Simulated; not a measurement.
This guess for InP3 is about to be relaxed.

```
CELL_PARAMETERS angstrom
3.51359 0.00000 0.00000
0.00000 3.66767 0.00000
0.00000 0.00000 7.61117
ATOMIC_POSITIONS crystal
In 0.00000 0.00000 0.00000
P 0.00000 0.50000 0.00000
P 0.00000 0.00000 0.23125
P 0.00000 0.00000 0.76875
```

Theory: DFT PBE, scalar-relativistic, plane waves, PAW. Cutoff 420 eV, Gaussian smearing, Γ-centred meshes. Cell and atoms relax first on a coarse mesh and then on a finer one. In between, the cell is made exact in the group found at 0.06 Å. In metals the finer mesh still leaves noise of several meV/atom or more. The steps can't lower the symmetry of their start. No spin polarisation.

A guess keeps its type if space group and coordination stay and the shape of the cell changes little (axis ratios within about 15 %, angles within 6°); the volume may change.

Problem. Does it keep its structure type, or change into something else?

Solution. It doesn't keep its type. The symmetry stays Pmmm (No. 47). The volume per atom grows by 15.2 %, from 24.5 to 28.2 Å³. The shortest distance goes from 1.76 Å (In–P) to 2.05 Å (P–P). Counting neighbours within 15 % of an atom's shortest distance, the start has In 4, P 1/2 and the end In 6, P 1/4. In detail, at the end In is surrounded by 2 In at 2.64 Å, 2 P at 2.68 Å and 2 P at 2.97 Å; P on a site of symmetry mmm is surrounded by 2 P at 2.64 Å and 2 In at 2.68 Å; around P on a site of symmetry mm2 lie 1 P at 2.05 Å, 2 P at 2.64 Å and 1 In at 2.97 Å.

```cif
data_structure
_symmetry_space_group_name_H-M 'P 1'
_symmetry_Int_Tables_number 1
_cell_length_a 2.6388
_cell_length_b 5.3627
_cell_length_c 7.9817
_cell_angle_alpha 90.000
_cell_angle_beta 90.000
_cell_angle_gamma 90.000
_cell_volume 112.95
loop_
_atom_site_label
_atom_site_type_symbol
_atom_site_fract_x
_atom_site_fract_y
_atom_site_fract_z
_atom_site_occupancy
In1 In 0.00000 0.00000 0.00000 1
P1 P 0.00000 0.50000 0.00000 1
P2 P 0.00000 0.00000 0.37152 1
P3 P 0.00000 0.00000 0.62848 1
```

Formation energies are uncorrected and refer to the elements' standard structures at the same level. The references include black phosphorus.

Problem. At what energy does it end?

Solution. +0.64 eV/atom. The separate elements lie lower, so it is unstable against them.

The last run used an 18×10×6 mesh (in the run's order of axes) for its 4-atom cell and Gaussian smearing of 0.10 eV. The reference form of P is held partly by dispersion forces, which this level lacks. A structure relaxed within its symmetry needn't be a true minimum. Another cell of InP3 relaxed alike, in R-3m (a cell as deposited in COD), lies 0.73 eV/atom lower, so this cell isn't the stable form at this level.

In counts of neighbours, a slash parts the counts of unlike sites.

Wall-clock times, where recorded: PBE single point (4 atoms), 3 s; PBE cell relaxation (3 runs, 4 to 8 atoms), 64 s to 1.8 min each. They ran on one thread of Intel Xeon Platinum 8488C (Sapphire Rapids). Launch command: `dft run input.yaml --threads 1 --pin off --max-ram 2560MiB --backend cpu --events-out ev --progress --plain --runs-dir out`. Each time covers all that its run computed. The hosts were shared, and the program was a development build.
